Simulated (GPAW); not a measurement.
# AlN (F-43m) in GPAW: settings compared, part 2 of 2

GPAW 26.7.0.

### Step 3. Equation of state, LDA

run.py reads:

```python
from ase.eos import EquationOfState
from ase.io import Trajectory, read
from ase.units import GPa
from gpaw import GPAW, PW

atoms = read('AlN.xyz')

traj = Trajectory('eos.traj', 'w')
volumes, energies = [], []
for x in [0.94, 0.96, 0.98, 1.0, 1.02, 1.04, 1.06]:
    a = atoms.copy()
    a.set_cell(atoms.cell * x**(1 / 3), scale_atoms=True)
    calc = GPAW(mode=PW(1600),
                xc='LDA',
                kpts={'size': (10, 10, 10), 'gamma': True},
                occupations={'name': 'fermi-dirac', 'width': 0.05},
                setups='hgh',
                nbands=-7,
                convergence={'density': 1e-05, 'energy': 1e-05},
                maxiter=150,
                txt=f'eos-{x:.2f}.txt')
    a.calc = calc
    energies.append(a.get_potential_energy(force_consistent=True))
    volumes.append(a.get_volume())
    p = -a.get_stress()[:3].mean() / GPa
    calc.write(f'eos-{x:.2f}.gpw')
    traj.write(a)
    print(f'{x:.2f} {volumes[-1]:10.4f} A^3 {energies[-1]:14.6f} eV {p:9.3f} GPa', flush=True)

v0, e0, B = EquationOfState(volumes, energies, eos='birchmurnaghan').fit()
print(f'V0 = {v0:.4f} A^3, E0 = {e0:.6f} eV, B0 = {B / GPa:.2f} GPa')
```

AlN.xyz reads:

```xyz
2
Lattice="0.0000000000 2.1839935596 2.1839935596 2.1839935596 0.0000000000 2.1839935596 2.1839935596 2.1839935596 0.0000000000" Properties=species:S:1:pos:R:3 pbc="T T T"
Al     0.0000000000      0.0000000000      0.0000000000
N      1.0919967798      1.0919967798      1.0919967798
```

Potentials or basis: HGH pseudopotentials, pw.

On the command line:

```sh
> OMP_NUM_THREADS=1 python run.py
```

Output:

```text
__  _  _
 | _ |_)|_||  |
 |__||  | ||/\| - 26.7.0

Input parameters:
  mode=PW(ecut=1600.0),
  convergence={'density': 1e-05, 'energy': 1e-05},
  kpts=MonkhorstPack(size=(10, 10, 10), gamma=True),
  maxiter=150,
  nbands=-7,
  occupations=Occupations(name='fermi-dirac', width=0.05),
  setups={'default': 'hgh'},
  xc=XC(name='LDA')

Diagonalizing LCAO Hamiltonian
Converting LCAO to pw mode

          N
       Al

Atoms  # Å, Bohr magnetons
|   | symbol |        x |        y |        z |    initial magnetic moments |
|---|--------|----------|----------|----------|-----------------------------|
| 0 |     Al | 0.000000 | 0.000000 | 0.000000 | ( 0.0000,  0.0000,  0.0000) |
| 1 |      N | 1.069705 | 1.069705 | 1.069705 | ( 0.0000,  0.0000,  0.0000) |

Unit cell  # Å
| periodic |        x |        y |        z |  lengths |    angles |
|----------|----------|----------|----------|----------|-----------|
|      yes | 0.000000 | 2.139410 | 2.139410 | 3.025582 | 60.000000 |
|      yes | 2.139410 | 0.000000 | 2.139410 | 3.025582 | 60.000000 |
|      yes | 2.139410 | 2.139410 | 0.000000 | 3.025582 | 60.000000 |

Number of symmetries: 24
Symmetry operations  # r_c * U_cc + t_c -> r_c
|    | kind |            matrix            |
|----|------|------------------------------|
|  0 |  E   |  1, 0, 0,  0, 1, 0,  0, 0, 1 |
|  1 |  σ   |  1, 0, 0,  0, 0, 1,  0, 1, 0 |
|  2 |  σ   |  1, 0,-1,  0, 1,-1,  0, 0,-1 |
|  3 |  C3  |  1, 0,-1,  0, 0,-1,  0, 1,-1 |
|  4 |  C3  |  1,-1, 0,  0,-1, 1,  0,-1, 0 |
|  5 |  σ   |  1,-1, 0,  0,-1, 0,  0,-1, 1 |
|  6 |  σ   |  0, 1, 0,  1, 0, 0,  0, 0, 1 |
|  7 |  C3  |  0, 1, 0,  0, 0, 1,  1, 0, 0 |
|  8 |  C2  |  0, 1,-1,  1, 0,-1,  0, 0,-1 |
|  9 |  S4  |  0, 1,-1,  0, 0,-1,  1, 0,-1 |
| 10 |  C3  |  0, 0, 1,  1, 0, 0,  0, 1, 0 |
| 11 |  σ   |  0, 0, 1,  0, 1, 0,  1, 0, 0 |
| 12 |  S4  |  0, 0,-1,  1, 0,-1,  0, 1,-1 |
| 13 |  C3  |  0, 0,-1,  0, 1,-1,  1, 0,-1 |
| 14 |  S4  |  0,-1, 1,  1,-1, 0,  0,-1, 0 |
| 15 |  C2  |  0,-1, 1,  0,-1, 0,  1,-1, 0 |
| 16 |  C3  |  0,-1, 0,  1,-1, 0,  0,-1, 1 |
| 17 |  S4  |  0,-1, 0,  0,-1, 1,  1,-1, 0 |
| 18 |  S4  | -1, 1, 0, -1, 0, 1, -1, 0, 0 |
| 19 |  C3  | -1, 1, 0, -1, 0, 0, -1, 0, 1 |
| 20 |  C3  | -1, 0, 1, -1, 1, 0, -1, 0, 0 |
| 21 |  S4  | -1, 0, 1, -1, 0, 0, -1, 1, 0 |
| 22 |  σ   | -1, 0, 0, -1, 1, 0, -1, 0, 1 |
| 23 |  C2  | -1, 0, 0, -1, 0, 1, -1, 1, 0 |

BZ-sampling:
  Number of BZ points: 1000
  Number of IBZ points: 47

  Monkhorst-Pack size: [10, 10, 10]
  Monkhorst-Pack shift: [0.05, 0.05, 0.05]

K-points  # in reciprocal-cell coordinates
|     |                                coordinates |     weight |
[... 61 lines left out ...]
          l=0, rc=0.25661
          l=1, rc=0.27013
      Diagonal coefficients of nonlocal parts:
          l=0: 13.55224
          l=1:  0.00000

    LCAO basis set for N:
      Name: atompaw.sz
      This basis set was not loaded from a file
      Number of radial functions: 2
      Number of spherical harmonics: 4
        l=0, rc=8.9500 Bohr: 1s e=-0.676 f=2.000
        l=1, rc=8.9500 Bohr: 1p e=-0.266 f=3.000
      Number of RI-basis functions 0

Reference energy: 0.000000  # eV

eigensolver:
  PPCG
  Converge bands: occupied
  niter=2

density mixing:
  MSR1-Mixer
  Pratt-step length: 0.05
  Maximum mixing coefficient: 0.75
  Old densities: 10
  SVD Regularization: 0.005
  Good broyden scale: 1.0
  Trust region scale: 1.0
  Backstep threshold: 4.0
  History deletion threshold: 6.0
  Fourier metric: weight=20.0, sigma=0.015

occupation numbers:
  Fermi-Dirac:
    width: 0.0500  # eV

poisson solver:
  ecut: 12800.0  # eV

xc functional:
  name: None

convergence criteria:
- Maximum integral of absolute [dens]ity change: 1e-05 electrons / valence electron
- Maximum [total energy] change in last 3 cyles: 1e-05 eV / valence electron
- Maximum integral of absolute [eigenst]ate change: 4e-08 eV^2 / valence electron
maximum number of iterations: 150

SCF iterations
|iter     | |      energy | eigst |  dens |
|---------|-|-------------|-------|-------|
|iter:   1| | -333.570873 | +0.33 |       |
|iter:   2| | -333.016533 | -1.07 | -0.54 |
|iter:   3| | -331.222533 | -0.34 | -0.59 |
|iter:   4| | -331.210352 | -2.30 | -1.24 |
|iter:   5| | -331.207404 | -3.10 | -1.56 |
|iter:   6| | -331.207420 | -4.93 | -2.88 |
|iter:   7| | -331.207424c| -6.14 | -3.27 |
|iter:   8| | -331.207424c| -7.87c| -4.61 |
|iter:   9| | -331.207424c| -8.65c| -5.46c|

Converged in 9 steps
Energy contributions relative to reference atoms: (reference = 0.000000)

Energy contributions:
  Kinetic:         271.621468
  Coulomb:        -473.469375
  Zero:            -35.401274
  External:          0.000000
  Xc:              -93.958241
  Entropy:          -0.000000
  Spinorbit:         0.000000
  ----------------------------
  Free energy:    -331.207424
  Extrapolated:   -331.207424

dipole moment: (-7.620630, -7.620630, -7.620630)  # |e|*Ang

Fermi level: 6.965
Eigenvalues  # (at kpt = [0.000, 0.000, 0.000])
| band index |      eig [eV] | occ [0-2] |
|------------|---------------|-----------|
|          0 |        -9.266 |     2.000 |
|          1 |         6.010 |     2.000 |
|          2 |         6.010 |     2.000 |
|          3 |         6.010 |     2.000 |
|          4 |        10.793 |     0.000 |
|          5 |        18.819 |     0.000 |
|          6 |        18.819 |     0.000 |
|          7 |        18.819 |     0.000 |
|          8 |        24.124 |     0.000 |
|          9 |        25.172 |     0.000 |
|         10 |        25.608 |     0.000 |

Gap: 3.279 eV
Transition (v -> c):
  (s=0, k=0, n=3, [0.00, 0.00, 0.00]) -> (s=0, k=41, n=4, [0.50, 0.50, 0.00])
Direct/indirect transitions are different
Direct gap: 4.783 eV
Transition at: (s=0, k=0, n=3, [0.00, 0.00, 0.00])

Stress tensor  # eV/Ang^3
|         x |         y |         z |
|-----------|-----------|-----------|
| -0.005095 |  0.000000 | -0.000000 |
|  0.000000 | -0.005095 |  0.000000 |
| -0.000000 |  0.000000 | -0.005095 |

# Writing to eos-0.94.gpw (mode='')
```

It took 2.4 min on 1 thread of Intel Xeon Platinum 8488C (Sapphire Rapids), shared host; peak memory 0.3 GiB.

Results:

```
Equilibrium volume : 10.09 Å³/atom (rough: see the caveat)
Bulk modulus       : 204 GPa (rough)
```

Energy against volume, from the lowest point:
```csv
volume (Å³/atom),energy (meV/atom)
9.792,5.34
10.001,0.00
10.209,0.41
10.417,5.82
10.626,16.01
10.834,30.66
11.042,48.73
```

Caveat: HGH potentials are hard and often keep d shells in the core, so these values are rough.
